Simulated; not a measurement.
**How much does the functional matter for the cell of Ba3PbO?**

The starting cell is an entry of the Crystallography Open Database (1980):

```yaml
crystal:
  lattice:
    - [5.45900, 0.00000, 0.00000]
    - [0.00000, 5.45900, 0.00000]
    - [0.00000, 0.00000, 5.45900]
  atoms:
    - { symbol: Ba, position: [0.00000, 0.50000, 0.50000] }
    - { symbol: Ba, position: [0.50000, 0.00000, 0.50000] }
    - { symbol: Ba, position: [0.50000, 0.50000, 0.00000] }
    - { symbol: Pb, position: [0.00000, 0.00000, 0.00000] }
    - { symbol: O, position: [0.50000, 0.50000, 0.50000] }
```

Atoms and cell were relaxed at zero pressure with plane-wave PAW DFT (one set of PAW datasets, made under PBE, for all functionals; 420 eV, r2SCAN 500 eV; 6×6×6 Γ-centred mesh, fermi-dirac occupations of width 0.100 eV; no spin polarisation, no spin-orbit coupling, no dispersion correction), keeping the symmetry (Pm-3m, No. 221).

Task: Which functional gives the smallest cell, and how wide is the spread?

Result: The relaxed conventional cells:

```
functional  a (Å)  volume (Å³/atom)  formation energy (eV/atom)
       LDA  5.345             30.54                      -1.575
    PBEsol  5.413             31.72                      -1.449
       PBE  5.517             33.58                      -1.385
    r2SCAN  5.489             33.07                      -1.604
 the entry  5.459             32.54                           –
```

LDA gives the smallest volume and PBE the largest, 10.0 % more, the usual order, since LDA overbinds and PBE's gradient terms loosen the lattice. Against the entry's volume: LDA -6.1 %, PBEsol -2.5 %, PBE +3.2 %, r2SCAN +1.7 %; r2SCAN comes nearest. The formation energies span 0.22 eV an atom, lowest under r2SCAN.

Caveats: each relaxation keeps the start's symmetry, so a distorted cell may lie lower; computed cells are at 0 K with fixed nuclei, while the entry holds thermal expansion, often some tenths of a per cent in volume and more in soft crystals; no spin-orbit coupling, which moves formation energies of heavy elements; formation energies are at zero smearing against the elements' usual phases under the same functional, gases as free molecules, uncorrected.

Time and hardware: 5 timed runs behind this (inputs of 5 atoms) took 5.1 to 16 s of wall time each (median 6.2 s), on 2 threads of AMD EPYC 9R45 (Zen 5). Launch command: `dft run input.yaml --threads 2 --pin off --max-ram 5632MiB --backend cpu --events-out ev --progress --plain --runs-dir out`. The hosts were shared, and the program was a development build.
